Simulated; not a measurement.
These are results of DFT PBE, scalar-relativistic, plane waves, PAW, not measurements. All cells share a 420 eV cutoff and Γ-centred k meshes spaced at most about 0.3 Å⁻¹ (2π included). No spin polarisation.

These are static total energies at zero pressure.

Two relaxed structures of RbBr:

A.

```
CELL_PARAMETERS angstrom
2.90775 1.67879 9.40726
-2.90775 1.67879 9.40726
0.00000 -3.35758 9.40726
ATOMIC_POSITIONS crystal
Rb 0.27381 0.27381 0.27381
Rb 0.72619 0.72619 0.72619
Br 0.39550 0.39550 0.39550
Br 0.60450 0.60450 0.60450
```

B.

```
CELL_PARAMETERS angstrom
2.43006 -4.19104 0.00000
2.43006 4.19104 0.00000
0.00000 0.00000 8.49498
ATOMIC_POSITIONS crystal
Rb 0.50000 0.50000 0.50000
Rb 0.50000 0.50000 0.00000
Br 0.83444 0.16556 0.75000
Br 0.16556 0.83444 0.25000
```

Question: Which would you expect to be lower, and how large is the difference?

Answer: B is lower, by 94 meV/atom. A has space group R-3m (No. 166), 68.9 Å³/atom and a gap of 3.96 eV on its mesh; B has space group Cmcm (No. 63), 43.3 Å³/atom and a gap of 4.14 eV. Counting Br atoms around Rb (those within 1.25 times the shortest such distance or 1.15 times the sum of covalent radii), A has Rb 4 and B has Rb 6. In A, around Rb lie 4 Br at 3.36–3.43 Å; Br has 4 Rb at 3.36–3.43 Å. In B, Rb is surrounded by 6 Br at 3.51–3.52 Å; around Br lie 6 Rb at 3.51–3.52 Å. Both come from invented guesses. The lowest form computed isn't among them: it has the rock salt type, space group Fm-3m (No. 225), 43.2 Å³/atom, is reached from a cell as deposited in COD and lies 25 meV/atom below the best shown.

Weakly bound directions are ill-defined at this level, which has no dispersion term (R-3m), and this can change margins and order among such cells. Kohn–Sham gaps at this level usually fall short of measured ones. Cells relaxed within their symmetry can be saddle points. Some candidate types were left out of the draw beforehand, so a known form may be missing.
